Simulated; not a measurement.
## LaZn3P3: ⁶⁷Zn nuclear quadrupole resonance

Cell: a computed structure from the Materials Project (it need not be an observed phase).

Space group P6_3/mmc (No. 194); a = 4.0490, c = 20.1838 Å, γ = 120.00°.

| site | Wyckoff | site symmetry | x | y | z |
| --- | --- | --- | --- | --- | --- |
| La | 2a | -3m. | 0.0000 | 0.0000 | 0.5000 |
| Zn3 | 2d | -6m2 | 0.6667 | 0.3333 | 0.2500 |
| Zn5 | 4f | 3m. | 0.6667 | 0.3333 | 0.6312 |
| P9 | 4f | 3m. | 0.6667 | 0.3333 | 0.0896 |
| P13 | 2c | -6m2 | 0.6667 | 0.3333 | 0.7500 |

One atom of each set is listed.

Computed with an electronic-structure code: DFT, r2SCAN, plane waves and PAW, scalar-relativistic, 500 eV cutoff, Γ-centred 8×8×2 k-points, Fermi–Dirac smearing 0.02 eV.

⁶⁷Zn: I = 5/2, Q = 122.0 mb (year-2017 value). Static lattice, zero field.

Sites with a gradient: Zn3 (2 atoms; 3 P at 2.34 Å; also 2 P at 3.24 Å); Zn5 (4 atoms; 4 P at 2.40–2.48 Å).

(1) The simulated spectrum has lines at 0.475, 0.949, 6.14, 12.3 MHz. Sort them into the sets that belong together, and say which site each set most likely comes from.

Answers

(1) For I = 5/2 and η = 0 the lines are 3|C_Q|/20 and twice that; η pulls their ratio below 2. Zn3: 6.14, 12.3 MHz (|C_Q| = 40.9 MHz, η = 0.00). Zn5: 0.475, 0.949 MHz (|C_Q| = 3.16 MHz, η = 0.00).

The sites follow from the calculation. An axis of threefold or higher order runs through Zn5 and Zn3, so V_zz lies along it and η is zero. Like point charges on the first shell alone (each adding as 1/d³) would give the same order.

With these PAW files V_zz is typically within 2 to 3 % of all-electron values, but misses above 10 % occur on Zn. With a gap of 0.4 eV on this mesh, the gradients can still move by some per cent as the k-mesh gets denser.

Timing: the run behind this (14 atoms in its input) needed 47 s of wall time on one thread of Intel Xeon 6975P-C (Granite Rapids). Command: `dft run input.yaml --threads 1 --pin off --max-ram 2560MiB --backend cpu --events-out ev --progress --plain --runs-dir out`. The host was shared with other jobs. The program was a development build.
